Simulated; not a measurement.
Runs of the program on VH2. The structure is cubic, space group Fm-3m (No. 225). Conventional cell: a = 4.271 Å, b = 4.271 Å, c = 4.271 Å, α = 90.00°, β = 90.00°, γ = 90.00°. V (site symmetry m-3m) has 8 H at 1.85 Å as nearest neighbours. Around H (site symmetry -43m) lie 4 V at 1.85 Å.

```csv
task,level,U,cell,cutoff (eV),smearing,points for each segment of the path,hubbard projectors,double counting,gap on the mesh (eV),pressure (GPa),moment (μB),relaxed volume (Å³/atom)
single point,PBEsol,-,as given,420,gaussian 0.02 eV,-,-,-,none,-12.4,0.10,-
band structure,r2SCAN+U,V d U = 1 eV,as given,500,fermi-dirac 0.05 eV,14,ortho-atomic (the default),fll (the default),none,5.6,1.65,-
band structure,r2SCAN,-,as given,500,fermi-dirac 0.05 eV,14,-,-,none,(a),1.24,-
relaxation of cell and atoms,r2SCAN+D4,-,relaxed,500,fermi-dirac 0.05 eV,-,-,-,none,0.0,0.12,6.05
relaxation of cell and atoms,r2SCAN+rVV10,-,relaxed,500,fermi-dirac 0.05 eV,-,-,-,none,0.0,0.12,6.09
relaxation of cell and atoms,r2SCAN+D3(BJ)+ATM,-,relaxed,500,fermi-dirac 0.05 eV,-,-,-,none,0.0,0.12,6.07
band structure,r2SCAN+U,V d U = 2 eV,as given,500,fermi-dirac 0.05 eV,14,ortho-atomic (the default),fll (the default),none,8.7,1.70,-
band structure,r2SCAN+U,V d U = 5 eV,as given,500,fermi-dirac 0.05 eV,14,ortho-atomic (the default),fll (the default),none,39.6,2.85,-
relaxation of cell and atoms,r2SCAN,-,relaxed,500,fermi-dirac 0.05 eV,-,-,-,none,0.0,0.13,(b)
band structure,r2SCAN+U,V d U = 6 eV,as given,500,fermi-dirac 0.05 eV,14,ortho-atomic (the default),fll (the default),none,44.0,2.87,-
relaxation of cell and atoms,LDA+U,V d U = 4 eV,relaxed,420,tetrahedron,-,ortho-atomic (the default),fll (the default),none,0.0,2.88,7.63
band structure,r2SCAN+U,V d U = 3 eV,as given,500,fermi-dirac 0.05 eV,14,ortho-atomic (the default),fll (the default),none,12.9,1.86,-
```

Alike in all rows: potentials or basis built-in PAW; spin collinear, ferromagnetic start; k mesh 11 × 11 × 11.

Question: Estimate the missing entries.

Answer: (a) -2.4; (b) 6.12.

Caveats: the PAW data sets come from PBE, with cores solved anew for the run's functional, which leaves a small shift of forces and pressure; the magnetic or orbital state may not be the lowest (some runs); the U is typed as a test and isn't derived for this compound (some runs); the plane-wave basis is chosen anew once the cell has moved, so the energies of steps on either side of that aren't comparable (some runs); pairwise dispersion overbinds metals, which lowers pressure and volume (some runs); the pressure on the cell as given is tens of GPa (some runs); the volume moved by over 15 % (some runs).

A k mesh can miss the band edges.

A gap of «none» marks a metal or a gap under the smearing width.

Not every run made on this cell is shown here.

Timing: 12 timed runs behind this (inputs of 3 atoms) took 1.7 s to 1.8 min of wall time each (median 35 s), on 2 threads of Arm Neoverse V1 or Arm Neoverse V2. Of these: PBEsol single point, 1.7 s; r2SCAN band structure, 17 s; r2SCAN+U band structure (5 runs), 8.5 s to 1.8 min each; r2SCAN cell relaxation, 29 s; r2SCAN+D4 cell relaxation, 42 s; LDA+U cell relaxation, 1.8 min. Launch command: `dft run input.yaml --threads 2 --pin off --max-ram 5632MiB --backend cpu --events-out ev --progress --plain --runs-dir out`. Each time covers all that its run computed. The hosts were shared, so the times are rough. The program was a development build.
